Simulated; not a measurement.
## Deforming LaAs

```xyz
2
Lattice="0.0000 3.0625 3.0625 3.0625 0.0000 3.0625 3.0625 3.0625 0.0000" Properties=species:S:1:pos:R:3 pbc="T T T"
La    0.0000    0.0000    0.0000
As    3.0625    3.0625    3.0625
```

Atom numbers follow the list: La1, As2.

The cell is COD entry 9008656, as deposited and not checked against the literature; nothing was relaxed.

No spin–orbit coupling, which matters for the heavy atoms here.

Level of theory: DFT, PBE, all-electron LAPW, scalar-relativistic.

Numerical set-up: a Γ-centred 12×12×12 k mesh, Fermi–Dirac smearing of 0.05 eV, basis error target 1 meV/atom, no spin polarisation.

The unchanged cell is at 2.38 GPa.

In a metal, stresses and small energies carry noise from the k mesh.

x, y and z are the Cartesian axes of the cell as listed; fractional coordinates follow a strain, and an engineering shear is twice the off-diagonal strain component.

**Question.** One change gave: energy change +19 meV/atom; stress change (xx, yy, zz, yz, xz, xy) -2.06, -2.06, 5.23, 0.00, 0.00, 0.00 GPa, compression positive. Which change was it?
A. equal xy, yz and zx engineering shear strains of -1 %
B. atom 1 (La) moved by (0.0000, 0.0000, 0.0300) Å
C. z strained by -3 % at fixed volume

**Answer.** C. For equal xy, yz and zx engineering shear strains of -1 %: energy change under 1 meV/atom; stress change (xx, yy, zz, yz, xz, xy) 0.00, 0.00, 0.00, 0.28, 0.28, 0.28 GPa, compression positive. For atom 1 (La) moved by (0.0000, 0.0000, 0.0300) Å: energy change under 1 meV/atom; stress change (xx, yy, zz, yz, xz, xy) -0.01, -0.01, 0.07, 0.00, 0.00, 0.00 GPa, compression positive; change of the force on La1 (0.000, 0.000, -0.091) eV/Å.

**Question.** What force constant does this one finite step give for La1 along its displacement (all its periodic images move with it)?

**Answer.** k = −ΔF·u/|u|² = 3.05 eV/Å², so the force pulls the atom back.

Timing: 4 timed runs behind this (inputs of 2 atoms) needed 9.5 to 17 s of wall time each, on one thread of AMD EPYC 9R45 (Zen 5), where recorded. Launch command of the longest: `dft run input.yaml --threads 1 --pin off --max-ram 2048MiB --backend cpu --events-out ev --progress --plain --runs-dir out`. Some hosts were shared, so the times are rough. The program was a development build.
